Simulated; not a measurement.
HfNCl (R-3m) by several functionals

From the experimental literature:
- lattice constant a: 3.58 Å (a, hexagonal setting; powder XRD; powder; “Superconductivity in Ybx(Me)yHfNCl (Me = NH3 and THF)”, 2012, arxiv:1207.2073)
- lattice constant c: 27.71 Å (c, hexagonal setting; powder XRD; powder; “Superconductivity in Ybx(Me)yHfNCl (Me = NH3 and THF)”, 2012, arxiv:1207.2073)

The calculated numbers come from a plane-wave code. No magnetic order and no zero-point or thermal motion.

Structure: HfNCl (R-3m) from a database structure, at its r2SCAN+rVV10 minimum. Space group R-3m (No. 166), trigonal; a = 3.565 Å, c = 27.677 Å in the conventional setting, 16.93 Å³ an atom. Around Hf lie 4 N at 2.11–2.16 Å and 3 Cl at 2.74 Å; around N lie 4 Hf at 2.11–2.16 Å; around Cl lie 3 Hf at 2.74 Å.

```cif
data_structure
_symmetry_space_group_name_H-M 'R-3m:H'
_symmetry_Int_Tables_number 166
_cell_length_a 3.5652
_cell_length_b 3.5652
_cell_length_c 27.6768
_cell_angle_alpha 90.000
_cell_angle_beta 90.000
_cell_angle_gamma 120.000
_cell_volume 304.65
loop_
_atom_site_label
_atom_site_type_symbol
_atom_site_symmetry_multiplicity
_atom_site_Wyckoff_symbol
_atom_site_fract_x
_atom_site_fract_y
_atom_site_fract_z
_atom_site_occupancy
Hf1 Hf 6 c 0.00000 0.00000 0.88039 1
N1 N 6 c 0.00000 0.00000 0.80244 1
Cl1 Cl 6 c 0.66667 0.33333 0.94551 1
```

On this one geometry the levels give:

| level | k mesh | gap (eV) | kind | edges | least direct gap (eV) | rough cost |
| --- | --- | --- | --- | --- | --- | --- |
| LDA | 8×8×8 | 2.08 | indirect | Γ → (-0.023, 0.305, -0.354) | 2.43 | 30 core-seconds |
| PBE+SOC | 8×8×8 | 2.17 | indirect | Γ → (-0.023, 0.305, -0.354) | 2.52 | 6 core-minutes |
| r2SCAN | 8×8×8 | 2.49 | indirect | Γ → (-0.023, 0.305, -0.354) | 2.89 | 100 core-seconds |

Wave cutoffs: 420 eV, 500 eV (r2SCAN).
Points off the special ones are mesh points or PBE's searched band edges, reused at the other levels. PBE's own run along the path (2.19 eV) came before the search for the edges and missed one, so it isn't listed.
Costs come from shared machines and give only the order. The runs had 4 threads of Arm Neoverse N1, with other jobs on the host.

r2SCAN gives an indirect gap of 2.49 eV, from Γ to k = (-0.023, 0.305, -0.354); the least direct gap is 2.89 eV at k = (-0.023, 0.305, -0.354).

Among these functionals the gap stays indirect.

Set against measured values:
- Lattice constant a, measured 3.58 Å: PBE-D3(BJ) 3.574 (-0.2 %), r2SCAN+rVV10 3.565 (-0.4 %), PBE-D4 3.576 (-0.1 %).
- Lattice constant c, measured 27.71 Å: PBE-D3(BJ) 27.670 (-0.1 %), r2SCAN+rVV10 27.677 (-0.1 %), PBE-D4 28.033 (+1.2 %).
The calculated lattice is static; the measured one holds thermal expansion and zero-point motion. Reports marked as nanostructured, strained, doped, implanted or mixed samples, and transport gaps, were set aside.

Only the levels marked +SOC include spin-orbit coupling.

Coordinates of k points refer to the reciprocal vectors of the primitive cell of the runs.
